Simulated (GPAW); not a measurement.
# AlPt (Pm-3m) in GPAW: notebook

One crystal, AlPt, is run at these levels: PBEsol, PBEsol+D3, PBEsol+D3(BJ), PBEsol+D3(BJ)+ATM, PBEsol+D4; tasks: relaxation of cell and atoms.

Everything below comes from runs of GPAW 26.7.0. Logs are shortened: lines on timing, memory, paths and dates and some standing lists are left out, and cuts for length are marked. The log counts tension as positive stress, the text compression.

## (1) Starting point

Symmetry: Pm-3m, No. 221, cubic system. Conventional cell: a = 3.092 Å, b = 3.092 Å, c = 3.092 Å, α = 90.00°, β = 90.00°, γ = 90.00°. Pt (site symmetry m-3m) is surrounded by 8 Al at 2.68 Å. Al (site symmetry m-3m) is surrounded by 8 Pt at 2.68 Å.

Measurements of this composition are mostly on another form, of space group No. 198.

## (2) Relaxation of cell and atoms, PBEsol

Input file run.py:

```python
from ase import Atoms
from ase.filters import FrechetCellFilter
from ase.io import write
from ase.optimize import BFGS
from gpaw import GPAW, PW, setup_paths

setup_paths.insert(0, '.')

atoms = Atoms(['Pt', 'Al'],
              cell=[[3.091546, 0.0, 0.0],
                    [0.0, 3.091546, 0.0],
                    [0.0, 0.0, 3.091546]],
              scaled_positions=[[0.5, 0.5, 0.5],
                                [0.0, 0.0, 0.0]],
              pbc=True)

calc = GPAW(mode=PW(600),
            xc='PBEsol',
            kpts={'size': (9, 9, 9), 'gamma': True},
            occupations={'name': 'fermi-dirac', 'width': 0.05},
            nbands=20,
            convergence={'density': 1e-05, 'forces': 0.0001},
            maxiter=150,
            txt='gpaw.txt')
atoms.calc = calc
opt = BFGS(FrechetCellFilter(atoms), trajectory='relax.traj', logfile='-')
done = opt.run(fmax=0.02, steps=60)
calc.write('gs.gpw')
write('result.traj', atoms)
print('Converged:', done)
print('Cell:', atoms.cell.cellpar().round(4))
print('Volume:', round(atoms.get_volume(), 4))
print(atoms.get_scaled_positions().round(5))
```

Potentials or basis: PAW data sets generated in the run's folder for this functional, pw.

Started as:

```sh
gpaw-setup -f PBEsol Al Pt
OMP_NUM_THREADS=1 python run.py
```

gpaw.txt:

```text
__  _  _
 | _ |_)|_||  |
 |__||  | ||/\| - 26.7.0

Input parameters:
  mode=PW(ecut=600.0),
  convergence={'density': 1e-05, 'forces': 0.0001},
  kpts=MonkhorstPack(size=(9, 9, 9), gamma=True),
  maxiter=150,
  nbands=20,
  occupations=Occupations(name='fermi-dirac', width=0.05),
  xc=XC(name='PBEsol')

Diagonalizing LCAO Hamiltonian
Converting LCAO to pw mode
   .-------.
  /|       |
 * |       |
 | |  Pt   |
 | .-------.
 |/       /
 Al------*

Atoms  # Å, Bohr magnetons
|   | symbol |        x |        y |        z |    initial magnetic moments |
|---|--------|----------|----------|----------|-----------------------------|
| 0 |     Pt | 1.545773 | 1.545773 | 1.545773 | ( 0.0000,  0.0000,  0.0000) |
| 1 |     Al | 0.000000 | 0.000000 | 0.000000 | ( 0.0000,  0.0000,  0.0000) |

Unit cell  # Å
| periodic |        x |        y |        z |  lengths |    angles |
|----------|----------|----------|----------|----------|-----------|
|      yes | 3.091546 | 0.000000 | 0.000000 | 3.091546 | 90.000000 |
|      yes | 0.000000 | 3.091546 | 0.000000 | 3.091546 | 90.000000 |
|      yes | 0.000000 | 0.000000 | 3.091546 | 3.091546 | 90.000000 |

Number of symmetries: 48
Symmetry operations  # r_c * U_cc + t_c -> r_c
|    | kind |            matrix            |
|----|------|------------------------------|
|  0 |  E   |  1, 0, 0,  0, 1, 0,  0, 0, 1 |
|  1 |  σ   |  1, 0, 0,  0, 1, 0,  0, 0,-1 |
|  2 |  σ   |  1, 0, 0,  0, 0, 1,  0, 1, 0 |
|  3 |  C4  |  1, 0, 0,  0, 0, 1,  0,-1, 0 |
|  4 |  C4  |  1, 0, 0,  0, 0,-1,  0, 1, 0 |
|  5 |  σ   |  1, 0, 0,  0, 0,-1,  0,-1, 0 |
|  6 |  σ   |  1, 0, 0,  0,-1, 0,  0, 0, 1 |
|  7 |  C2  |  1, 0, 0,  0,-1, 0,  0, 0,-1 |
|  8 |  σ   |  0, 1, 0,  1, 0, 0,  0, 0, 1 |
[... 232 lines left out ...]
Stress tensor  # eV/Ang^3
|        x |        y |        z |
|----------|----------|----------|
| 0.032476 | 0.000000 | 0.000000 |
| 0.000000 | 0.032476 | 0.000000 |
| 0.000000 | 0.000000 | 0.032476 |

Forces  # eV/Ang
|       x |       y |       z |
|---------|---------|---------|
| 0.00000 | 0.00000 | 0.00000 |  # Pt   0
| 0.00000 | 0.00000 | 0.00000 |  # Al   1

Interpolating wave functions to new cell

            Pt

       Al

Atoms  # Å, Bohr magnetons
|   | symbol |        x |        y |        z |    initial magnetic moments |
|---|--------|----------|----------|----------|-----------------------------|
| 0 |     Pt | 1.540484 | 1.540484 | 1.540484 | ( 0.0000,  0.0000,  0.0000) |
| 1 |     Al | 0.000000 | 0.000000 | 0.000000 | ( 0.0000,  0.0000,  0.0000) |

Unit cell  # Å
| periodic |         x |         y |        z |  lengths |    angles |
|----------|-----------|-----------|----------|----------|-----------|
|      yes |  3.080969 | -0.000000 | 0.000000 | 3.080969 | 90.000000 |
|      yes | -0.000000 |  3.080969 | 0.000000 | 3.080969 | 90.000000 |
|      yes |  0.000000 |  0.000000 | 3.080969 | 3.080969 | 90.000000 |

Number of symmetries: 48
Symmetry operations  # r_c * U_cc + t_c -> r_c
|    | kind |            matrix            |
|----|------|------------------------------|
|  0 |  E   |  1, 0, 0,  0, 1, 0,  0, 0, 1 |
|  1 |  σ   |  1, 0, 0,  0, 1, 0,  0, 0,-1 |
|  2 |  σ   |  1, 0, 0,  0, 0, 1,  0, 1, 0 |
|  3 |  C4  |  1, 0, 0,  0, 0, 1,  0,-1, 0 |
|  4 |  C4  |  1, 0, 0,  0, 0,-1,  0, 1, 0 |
|  5 |  σ   |  1, 0, 0,  0, 0,-1,  0,-1, 0 |
|  6 |  σ   |  1, 0, 0,  0,-1, 0,  0, 0, 1 |
|  7 |  C2  |  1, 0, 0,  0,-1, 0,  0, 0,-1 |
|  8 |  σ   |  0, 1, 0,  1, 0, 0,  0, 0, 1 |
[... 173 lines left out ...]
SCF iterations
|iter     | |      energy | eigst |  dens |force |
|---------|-|-------------|-------|-------|------|
|iter:   1| |  -13.216773 | -2.27 |       |      |
|iter:   2| |  -13.214253 | -4.84 | -2.08 |      |
|iter:   3| |  -13.209007c| -3.83 | -2.15 |      |
|iter:   4| |  -13.209085c| -5.37 | -2.90 |      |
|iter:   5| |  -13.209186c| -4.95 | -3.12 |      |
|iter:   6| |  -13.209187c| -6.67 | -3.84 |      |
|iter:   7| |  -13.209187c| -7.50c| -4.28 |      |
|iter:   8| |  -13.209187c| -8.21c| -5.10c|      |
|iter:   9| |  -13.209187c| -8.59c| -5.52c|-24.24c|

Converged in 9 steps
Energy contributions relative to reference atoms: (reference = -506825.718728)
[... 49 lines left out ...]
Forces  # eV/Ang
|        x |        y |        z |
|----------|----------|----------|
|  0.00000 |  0.00000 |  0.00000 |  # Pt   0
| -0.00000 | -0.00000 | -0.00000 |  # Al   1

Interpolating wave functions to new cell

            Pt

       Al

Atoms  # Å, Bohr magnetons
|   | symbol |        x |         y |        z |    initial magnetic moments |
|---|--------|----------|-----------|----------|-----------------------------|
| 0 |     Pt | 1.531241 |  1.531241 | 1.531241 | ( 0.0000,  0.0000,  0.0000) |
| 1 |     Al | 0.000000 | -0.000000 | 0.000000 | ( 0.0000,  0.0000,  0.0000) |

Unit cell  # Å
| periodic |         x |         y |         z |  lengths |    angles |
|----------|-----------|-----------|-----------|----------|-----------|
|      yes |  3.062481 | -0.000000 |  0.000000 | 3.062481 | 90.000000 |
|      yes | -0.000000 |  3.062481 | -0.000000 | 3.062481 | 90.000000 |
|      yes |  0.000000 |  0.000000 |  3.062481 | 3.062481 | 90.000000 |

Number of symmetries: 48
Symmetry operations  # r_c * U_cc + t_c -> r_c
|    | kind |            matrix            |
|----|------|------------------------------|
|  0 |  E   |  1, 0, 0,  0, 1, 0,  0, 0, 1 |
|  1 |  σ   |  1, 0, 0,  0, 1, 0,  0, 0,-1 |
|  2 |  σ   |  1, 0, 0,  0, 0, 1,  0, 1, 0 |
|  3 |  C4  |  1, 0, 0,  0, 0, 1,  0,-1, 0 |
|  4 |  C4  |  1, 0, 0,  0, 0,-1,  0, 1, 0 |
|  5 |  σ   |  1, 0, 0,  0, 0,-1,  0,-1, 0 |
|  6 |  σ   |  1, 0, 0,  0,-1, 0,  0, 0, 1 |
|  7 |  C2  |  1, 0, 0,  0,-1, 0,  0, 0,-1 |
|  8 |  σ   |  0, 1, 0,  1, 0, 0,  0, 0, 1 |
[... 173 lines left out ...]
SCF iterations
|iter     | |      energy | eigst |  dens |force |
|---------|-|-------------|-------|-------|------|
|iter:   1| |  -13.237671 | -1.79 |       |      |
|iter:   2| |  -13.230038 | -4.37 | -1.84 |      |
|iter:   3| |  -13.213907 | -3.35 | -1.91 |      |
|iter:   4| |  -13.214156 | -4.87 | -2.66 |      |
|iter:   5| |  -13.214478c| -4.46 | -2.88 |      |
|iter:   6| |  -13.214483c| -6.19 | -3.61 |      |
|iter:   7| |  -13.214482c| -7.02 | -4.05 |      |
|iter:   8| |  -13.214482c| -7.73c| -4.86 |      |
|iter:   9| |  -13.214482c| -8.11c| -5.28c|      |
|iter:  10| |  -13.214482c| -8.75c| -6.86c|-24.78c|

Converged in 10 steps
Energy contributions relative to reference atoms: (reference = -506825.718728)
[... 39 lines left out ...]
No gap
No difference between direct/indirect transitions

Stress tensor  # eV/Ang^3
|         x |         y |         z |
|-----------|-----------|-----------|
| -0.000858 | -0.000000 |  0.000000 |
| -0.000000 | -0.000858 |  0.000000 |
|  0.000000 |  0.000000 | -0.000858 |

Forces  # eV/Ang
|       x |        y |       z |
|---------|----------|---------|
| 0.00000 |  0.00000 | 0.00000 |  # Pt   0
| 0.00000 | -0.00000 | 0.00000 |  # Al   1

# Writing to gs.gpw (mode='')
```

Wall time 23 s (1 thread of Intel Xeon 6975P-C (Granite Rapids), shared host); peak memory 0.17 GiB.

What came out:

- Free energy: -13.2180 eV
- Relaxed volume: 14.36 Å³/atom
- Relaxed cell: a = 3.062 Å, b = 3.062 Å, c = 3.062 Å, α = 90.00°, β = 90.00°, γ = 90.00°
- Space group after relaxing (to 0.05 Å): Pm-3m (No. 221)
- Energy gained by relaxing: 6.7 meV/atom
- Ionic steps: 3
- Pressure after relaxing: 0.1 GPa
- Band gap on the k mesh: none (metal or under the smearing width)

Step by step:
```tsv
step	energy change (eV)	largest force (eV/Å)	pressure (GPa)	volume (Å³)
1	0.0000	0.0000	-5.20	29.55
2	-0.0081	0.0000	-3.35	29.25
3	-0.0134	0.0000	0.14	28.72
```

Final structure:
```yaml
crystal:
  lattice:
    - [3.06248, 0.00000, 0.00000]
    - [0.00000, 3.06248, 0.00000]
    - [0.00000, 0.00000, 3.06248]
  atoms:
    - { symbol: Pt, position: [0.50000, 0.50000, 0.50000] }
    - { symbol: Al, position: [0.00000, 0.00000, 0.00000] }
```

Levels at points of the mesh, in eV from the Fermi level:
```csv
k point,band 6,band 7,band 8,band 9,band 10,band 11,band 12,band 13
"(0.00, 0.00, 0.00)",-5.75,-2.66,-2.66,-2.66,3.97,3.97,3.97,9.15
```

Caveat: the real-space grid changes only in steps as the cell moves.

## (3) Relaxation of cell and atoms, PBEsol+D3

Changes to run.py since step 2:

```diff
@@ -1,2 +1,3 @@
 from ase import Atoms
+from ase.calculators.mixing import SumCalculator
 from ase.filters import FrechetCellFilter
@@ -4,2 +5,3 @@
 from ase.optimize import BFGS
+from dftd3.ase import DFTD3
 from gpaw import GPAW, PW, setup_paths
@@ -24,3 +26,3 @@
             txt='gpaw.txt')
-atoms.calc = calc
+atoms.calc = SumCalculator([calc, DFTD3(method='pbesol', damping='d3zero')])
 opt = BFGS(FrechetCellFilter(atoms), trajectory='relax.traj', logfile='-')
```

Potentials or basis: PAW data sets generated in the run's folder for this functional, pw.

Started as:

```sh
gpaw-setup -f PBEsol Al Pt
OMP_NUM_THREADS=1 python run.py
```

It took 29 s on 1 thread of Intel Xeon 6975P-C (Granite Rapids), shared host; peak memory 0.2 GiB.

It converged, with:

| Quantity | Value |
| --- | --- |
| Free energy | -13.9912 eV |
| Relaxed volume | 14.00 Å³/atom |
| Relaxed cell | a = 3.036 Å, b = 3.036 Å, c = 3.036 Å, α = 90.00°, β = 90.00°, γ = 90.00° |
| Space group after relaxing (to 0.05 Å) | Pm-3m (No. 221) |
| Energy gained by relaxing | 25.3 meV/atom |
| Ionic steps | 4 |
| Pressure after relaxing | 0.0 GPa |
| Band gap on the k mesh | none (metal or under the smearing width) |
| Dispersion energy per atom | -0.393 eV |

Step by step:
| step | energy change (eV) | largest force (eV/Å) | pressure (GPa) | volume (Å³) |
| --- | --- | --- | --- | --- |
| 1 | 0.0000 | 0.0000 | -9.91 | 29.55 |
| 2 | -0.0297 | 0.0000 | -6.62 | 28.97 |
| 3 | -0.0504 | 0.0000 | 0.58 | 27.92 |
| 4 | -0.0506 | 0.0000 | -0.03 | 28.00 |

Final structure:
```
CELL_PARAMETERS angstrom
3.03644 0.00000 0.00000
0.00000 3.03644 0.00000
0.00000 0.00000 3.03644
ATOMIC_POSITIONS crystal
Pt 0.50000 0.50000 0.50000
Al 0.00000 0.00000 0.00000
```

Levels at points of the mesh, in eV from the Fermi level:
| k point | band 6 | band 7 | band 8 | band 9 | band 10 | band 11 | band 12 | band 13 |
| --- | --- | --- | --- | --- | --- | --- | --- | --- |
| (0.00, 0.00, 0.00) | -5.97 | -2.74 | -2.74 | -2.74 | 4.00 | 4.00 | 4.00 | 9.22 |

Caveat: the real-space grid changes only in steps as the cell moves; pairwise dispersion overbinds metals, which lowers pressure and volume.

## (4) Relaxation of cell and atoms, PBEsol+D3(BJ)

Changes to run.py since step 3:

```diff
@@ -26,3 +26,3 @@
             txt='gpaw.txt')
-atoms.calc = SumCalculator([calc, DFTD3(method='pbesol', damping='d3zero')])
+atoms.calc = SumCalculator([calc, DFTD3(method='pbesol', damping='d3bj')])
 opt = BFGS(FrechetCellFilter(atoms), trajectory='relax.traj', logfile='-')
```

Potentials or basis: PAW data sets generated in the run's folder for this functional, pw.

Started as:

```sh
gpaw-setup -f PBEsol Al Pt
OMP_NUM_THREADS=1 python run.py
```

gpaw.txt:

```text
__  _  _
 | _ |_)|_||  |
 |__||  | ||/\| - 26.7.0

Input parameters:
  mode=PW(ecut=600.0),
  convergence={'density': 1e-05, 'forces': 0.0001},
  kpts=MonkhorstPack(size=(9, 9, 9), gamma=True),
  maxiter=150,
  nbands=20,
  occupations=Occupations(name='fermi-dirac', width=0.05),
  xc=XC(name='PBEsol')

Diagonalizing LCAO Hamiltonian
Converting LCAO to pw mode
   .-------.
  /|       |
 * |       |
 | |  Pt   |
 | .-------.
 |/       /
 Al------*

Atoms  # Å, Bohr magnetons
|   | symbol |        x |        y |        z |    initial magnetic moments |
|---|--------|----------|----------|----------|-----------------------------|
| 0 |     Pt | 1.545773 | 1.545773 | 1.545773 | ( 0.0000,  0.0000,  0.0000) |
[... 825 lines left out ...]

Atoms  # Å, Bohr magnetons
|   | symbol |        x |         y |        z |    initial magnetic moments |
|---|--------|----------|-----------|----------|-----------------------------|
| 0 |     Pt | 1.516181 |  1.516181 | 1.516181 | ( 0.0000,  0.0000,  0.0000) |
| 1 |     Al | 0.000000 | -0.000000 | 0.000000 | ( 0.0000,  0.0000,  0.0000) |

Unit cell  # Å
| periodic |        x |         y |         z |  lengths |    angles |
|----------|----------|-----------|-----------|----------|-----------|
|      yes | 3.032363 |  0.000000 | -0.000000 | 3.032363 | 90.000000 |
|      yes | 0.000000 |  3.032363 |  0.000000 | 3.032363 | 90.000000 |
|      yes | 0.000000 | -0.000000 |  3.032363 | 3.032363 | 90.000000 |

Number of symmetries: 48
Symmetry operations  # r_c * U_cc + t_c -> r_c
|    | kind |            matrix            |
|----|------|------------------------------|
|  0 |  E   |  1, 0, 0,  0, 1, 0,  0, 0, 1 |
|  1 |  σ   |  1, 0, 0,  0, 1, 0,  0, 0,-1 |
|  2 |  σ   |  1, 0, 0,  0, 0, 1,  0, 1, 0 |
|  3 |  C4  |  1, 0, 0,  0, 0, 1,  0,-1, 0 |
|  4 |  C4  |  1, 0, 0,  0, 0,-1,  0, 1, 0 |
|  5 |  σ   |  1, 0, 0,  0, 0,-1,  0,-1, 0 |
|  6 |  σ   |  1, 0, 0,  0,-1, 0,  0, 0, 1 |
|  7 |  C2  |  1, 0, 0,  0,-1, 0,  0, 0,-1 |
|  8 |  σ   |  0, 1, 0,  1, 0, 0,  0, 0, 1 |
[... 227 lines left out ...]
No gap
No difference between direct/indirect transitions

Stress tensor  # eV/Ang^3
|         x |         y |         z |
|-----------|-----------|-----------|
| -0.040846 | -0.000000 |  0.000000 |
| -0.000000 | -0.040846 |  0.000000 |
|  0.000000 |  0.000000 | -0.040846 |

Forces  # eV/Ang
|       x |        y |       z |
|---------|----------|---------|
| 0.00000 |  0.00000 | 0.00000 |  # Pt   0
| 0.00000 | -0.00000 | 0.00000 |  # Al   1

# Writing to gs.gpw (mode='')
```

Wall time 29 s (1 thread of Intel Xeon 6975P-C (Granite Rapids), shared host); peak memory 0.21 GiB.

Results:

```yaml
Free_energy: -14.3385 eV
Relaxed_volume: 13.94 Å³/atom
Relaxed_cell: a = 3.032 Å, b = 3.032 Å, c = 3.032 Å, α = 90.00°, β = 90.00°, γ = 90.00°
Space_group_after_relaxing_to_0.05_Å: Pm-3m (No. 221)
Energy_gained_by_relaxing: 30.4 meV/atom
Ionic_steps: 4
Pressure_after_relaxing: 0.0 GPa
Band_gap_on_the_k_mesh: none (metal or under the smearing width)
Dispersion_energy_per_atom: -0.569 eV
```

Step by step:
| step | energy change (eV) | largest force (eV/Å) | pressure (GPa) | volume (Å³) |
| --- | --- | --- | --- | --- |
| 1 | 0.0000 | 0.0000 | -11.07 | 29.55 |
| 2 | -0.0368 | 0.0000 | -7.27 | 28.91 |
| 3 | -0.0607 | 0.0000 | 0.67 | 27.79 |
| 4 | -0.0609 | 0.0000 | -0.03 | 27.88 |

Final structure:
```
Pt Al
1.0
     3.03236    0.00000    0.00000
     0.00000    3.03236    0.00000
     0.00000    0.00000    3.03236
Pt Al
1 1
Direct
  0.50000 0.50000 0.50000
  0.00000 0.00000 0.00000
```

Levels at points of the mesh, in eV from the Fermi level:
| k point | band 6 | band 7 | band 8 | band 9 | band 10 | band 11 | band 12 | band 13 |
| --- | --- | --- | --- | --- | --- | --- | --- | --- |
| (0.00, 0.00, 0.00) | -6.01 | -2.76 | -2.76 | -2.76 | 4.01 | 4.01 | 4.01 | 9.23 |

Caveat: the real-space grid changes only in steps as the cell moves; pairwise dispersion overbinds metals, which lowers pressure and volume. Spin-orbit coupling is left out, which matters for the levels of Pt.

## (5) Relaxation of cell and atoms, PBEsol+D3(BJ)+ATM

Changes to run.py since step 4:

```diff
@@ -26,3 +26,3 @@
             txt='gpaw.txt')
-atoms.calc = SumCalculator([calc, DFTD3(method='pbesol', damping='d3bj')])
+atoms.calc = SumCalculator([calc, DFTD3(damping='d3bj', params_tweaks=dict(method='pbesol', atm=True))])
 opt = BFGS(FrechetCellFilter(atoms), trajectory='relax.traj', logfile='-')
```

Started as:

```sh
gpaw-setup -f PBEsol Al Pt
OMP_NUM_THREADS=1 python run.py
```

It took 30 s on 1 thread of Intel Xeon 6975P-C (Granite Rapids), shared host; peak memory 0.2 GiB.

It converged, with:

```yaml
Free_energy: -14.2069 eV
Relaxed_volume: 14.04 Å³/atom
Relaxed_cell: a = 3.039 Å, b = 3.039 Å, c = 3.039 Å, α = 90.00°, β = 90.00°, γ = 90.00°
Space_group_after_relaxing_to_0.05_Å: Pm-3m (No. 221)
Energy_gained_by_relaxing: 23.5 meV/atom
Ionic_steps: 4
Pressure_after_relaxing: 0.0 GPa
Band_gap_on_the_k_mesh: none (metal or under the smearing width)
Dispersion_energy_per_atom: -0.500 eV
```

The path:
| step | energy change (eV) | largest force (eV/Å) | pressure (GPa) | volume (Å³) |
| --- | --- | --- | --- | --- |
| 1 | 0.0000 | 0.0000 | -9.77 | 29.55 |
| 2 | -0.0286 | 0.0000 | -6.37 | 28.98 |
| 3 | -0.0470 | 0.0000 | 0.51 | 28.01 |
| 4 | -0.0471 | 0.0000 | -0.02 | 28.08 |

Final structure:
```yaml
crystal:
  lattice:
    - [3.03940, 0.00000, 0.00000]
    - [0.00000, 3.03940, 0.00000]
    - [0.00000, 0.00000, 3.03940]
  atoms:
    - { symbol: Pt, position: [0.50000, 0.50000, 0.50000] }
    - { symbol: Al, position: [0.00000, 0.00000, 0.00000] }
```

Levels at points of the mesh, in eV from the Fermi level:
| k point | band 5 | band 6 | band 7 | band 8 | band 9 | band 10 | band 11 | band 12 | band 13 | band 14 |
| --- | --- | --- | --- | --- | --- | --- | --- | --- | --- | --- |
| (0.00, 0.00, 0.00) | -5.95 | -5.95 | -2.73 | -2.73 | -2.73 | 4.00 | 4.00 | 4.00 | 9.21 | 9.21 |

Caveat: the real-space grid changes only in steps as the cell moves; pairwise dispersion overbinds metals, which lowers pressure and volume. Spin-orbit coupling is left out, which matters for the levels of Pt.

(Part 1 of 2 ends here.)
